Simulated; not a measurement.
**Zn16Se15O: frames of a relaxation, O_Se, charge +0, atoms relaxed at the host's cell**

All numbers are calculated (PBE, no spin polarisation, no spin-orbit coupling; PAW set soft_2, 420 eV, k-mesh 2×2×2 shifted by half a step), not measured.

Positions in Å and forces in eV/Å; free energies count from the last frame.

```
32
Lattice="5.732 -5.732 5.732 -5.732 5.732 5.732 -5.732 -5.732 -5.732" Properties=species:S:1:pos:R:3:forces:R:3 pbc="T T T" step=1 dE=1.275eV
Zn   -2.866    2.866    5.732   -0.765    0.765    0.765
Zn   -5.732   -2.866    2.866   -0.026   -0.001    0.001
Zn   -2.866   -2.866    5.732    0.001   -0.026   -0.001
Zn   -5.732   -5.732   -5.732    0.765   -0.765    0.765
Zn   -2.866   -5.732   -2.866   -0.765   -0.765   -0.765
Zn   -5.732    2.866    2.866   -0.001   -0.001    0.026
Zn    2.866   -2.866    5.732    0.001   -0.001   -0.026
Zn    0.000   -5.732    0.000   -0.001    0.026   -0.001
Zn    2.866   -5.732    2.866    0.001    0.026    0.001
Zn   -5.732   -2.866   -2.866   -0.001   -0.026    0.001
Zn    0.000    0.000    5.732   -0.001    0.001   -0.026
Zn   -2.866   -2.866    0.000    0.026   -0.001   -0.001
Zn   -2.866   -5.732    2.866    0.001    0.001    0.026
Zn    0.000   -2.866    2.866    0.765    0.765   -0.765
Zn   -5.732    0.000    0.000   -0.026    0.001   -0.001
Zn   -2.866    0.000    2.866    0.026    0.001    0.001
O     1.433   -1.433    1.433    0.000    0.000    0.000
Se   -1.433   -7.165   -1.433   -0.075   -0.044   -0.075
Se    1.433   -7.165    1.433    0.000    0.000    0.000
Se   -1.433    1.433    1.433    0.075   -0.075    0.044
Se   -4.299   -4.299   -1.433   -0.044   -0.075   -0.075
Se   -1.433   -1.433   -1.433    0.075   -0.044    0.075
Se    1.433   -1.433    7.165    0.000    0.000    0.000
Se   -1.433   -4.299    1.433    0.075    0.075   -0.044
Se    1.433   -4.299    4.299    0.044    0.075   -0.075
Se   -7.165   -1.433   -1.433   -0.075    0.044    0.075
Se   -1.433    1.433    7.165   -0.075    0.075    0.044
Se   -4.299   -1.433    1.433    0.000    0.000    0.000
Se   -4.299   -4.299    4.299    0.044   -0.075    0.075
Se   -1.433   -1.433    4.299    0.075    0.044   -0.075
Se   -7.165    1.433    1.433   -0.075   -0.075   -0.044
Se   -4.299    1.433    4.299   -0.044    0.075    0.075
```

```
32
Lattice="5.732 -5.732 5.732 -5.732 5.732 5.732 -5.732 -5.732 -5.732" Properties=species:S:1:pos:R:3:forces:R:3 pbc="T T T" step=2 dE=0.352eV
Zn   -2.979    2.979    5.845   -0.499    0.499    0.499
Zn   -5.728   -2.876    2.876   -0.056   -0.047    0.047
Zn   -2.856   -2.862    5.722    0.047   -0.056   -0.047
Zn   -5.618   -5.845   -5.618    0.499   -0.499    0.499
Zn   -2.979   -5.845   -2.979   -0.499   -0.499   -0.499
Zn   -5.742    2.856    2.862   -0.047   -0.047    0.056
Zn    2.876   -2.876    5.735    0.047   -0.047   -0.056
Zn   -0.010   -5.735   -0.010   -0.047    0.056   -0.047
Zn    2.876   -5.735    2.876    0.047    0.056    0.047
Zn   -5.742   -2.862   -2.856   -0.047   -0.056    0.047
Zn   -0.010    0.010    5.735   -0.047    0.047   -0.056
Zn   -2.869   -2.876   -0.010    0.056   -0.047   -0.047
Zn   -2.856   -5.722    2.862    0.047    0.047    0.056
Zn    0.114   -2.752    2.752    0.499    0.499   -0.499
Zn   -5.728    0.010   -0.010   -0.056    0.047   -0.047
Zn   -2.869    0.010    2.876    0.056    0.047    0.047
O     1.433   -1.433    1.433    0.000    0.000    0.000
Se   -1.466   -7.162   -1.466   -0.015   -0.025   -0.015
Se    1.433   -7.165    1.433    0.000    0.000    0.000
Se   -1.400    1.400    1.430    0.015   -0.015    0.025
Se   -4.296   -4.332   -1.466   -0.025   -0.015   -0.015
Se   -1.400   -1.430   -1.400    0.015   -0.025    0.015
Se    1.433   -1.433    7.165    0.000    0.000    0.000
Se   -1.400   -4.266    1.436    0.015    0.015   -0.025
Se    1.430   -4.266    4.266    0.025    0.015   -0.015
Se   -7.198   -1.436   -1.400   -0.015    0.025    0.015
Se   -1.466    1.466    7.162   -0.015    0.015    0.025
Se   -4.299   -1.433    1.433    0.000    0.000    0.000
Se   -4.302   -4.332    4.332    0.025   -0.015    0.015
Se   -1.400   -1.436    4.266    0.015    0.025   -0.015
Se   -7.198    1.400    1.436   -0.015   -0.015   -0.025
Se   -4.296    1.466    4.332   -0.025    0.015    0.015
```

```
32
Lattice="5.732 -5.732 5.732 -5.732 5.732 5.732 -5.732 -5.732 -5.732" Properties=species:S:1:pos:R:3:forces:R:3 pbc="T T T" step=5 dE=0.000eV
Zn   -3.079    3.079    5.945    0.001   -0.001   -0.001
Zn   -5.737   -2.894    2.894   -0.003   -0.002    0.002
Zn   -2.838   -2.871    5.704    0.002   -0.003   -0.002
Zn   -5.519   -5.945   -5.519   -0.001    0.001   -0.001
Zn   -3.079   -5.945   -3.079    0.001    0.001    0.001
Zn   -5.760    2.838    2.871   -0.002   -0.002    0.003
Zn    2.894   -2.894    5.727    0.002   -0.002   -0.003
Zn   -0.028   -5.727   -0.028   -0.002    0.003   -0.002
Zn    2.894   -5.727    2.894    0.002    0.003    0.002
Zn   -5.760   -2.871   -2.838   -0.002   -0.003    0.002
Zn   -0.028    0.028    5.727   -0.002    0.002   -0.003
Zn   -2.861   -2.894   -0.028    0.003   -0.002   -0.002
Zn   -2.838   -5.704    2.871    0.002    0.002    0.003
Zn    0.213   -2.653    2.653   -0.001   -0.001    0.001
Zn   -5.737    0.028   -0.028   -0.003    0.002   -0.002
Zn   -2.861    0.028    2.894    0.003    0.002    0.002
O     1.433   -1.433    1.433    0.000    0.000    0.000
Se   -1.494   -7.160   -1.494    0.000    0.004    0.000
Se    1.433   -7.165    1.433    0.000    0.000    0.000
Se   -1.372    1.372    1.428    0.000    0.000   -0.004
Se   -4.294   -4.360   -1.494    0.004    0.000    0.000
Se   -1.372   -1.428   -1.372    0.000    0.004    0.000
Se    1.433   -1.433    7.165    0.000    0.000    0.000
Se   -1.372   -4.238    1.438    0.000    0.000    0.004
Se    1.428   -4.238    4.238   -0.004    0.000    0.000
Se   -7.226   -1.438   -1.372    0.000   -0.004    0.000
Se   -1.494    1.494    7.160    0.000    0.000   -0.004
Se   -4.299   -1.433    1.433    0.000    0.000    0.000
Se   -4.304   -4.360    4.360   -0.004    0.000    0.000
Se   -1.372   -1.438    4.238    0.000   -0.004    0.000
Se   -7.226    1.372    1.438    0.000    0.000    0.004
Se   -4.294    1.494    4.360    0.004    0.000    0.000
```

Time and hardware: 5 timed runs behind this took 2 to 67 s of wall time each (median 11 s), on 8 threads of Arm Neoverse V1. For example: PBE cell relaxation (2 atoms), 4 s; PBE phonon run, 11 s; PBE single point (32 atoms), 15 s; PBE relaxation (32 atoms), 67 s. Launch command: `dft run input.yaml --threads 8 --pin off --max-ram 16384MiB --backend cpu --events-out ev --progress --plain --runs-dir out`. The times give a sense of scale, and aren't a controlled comparison. The machines were shared, and the program was a development build.
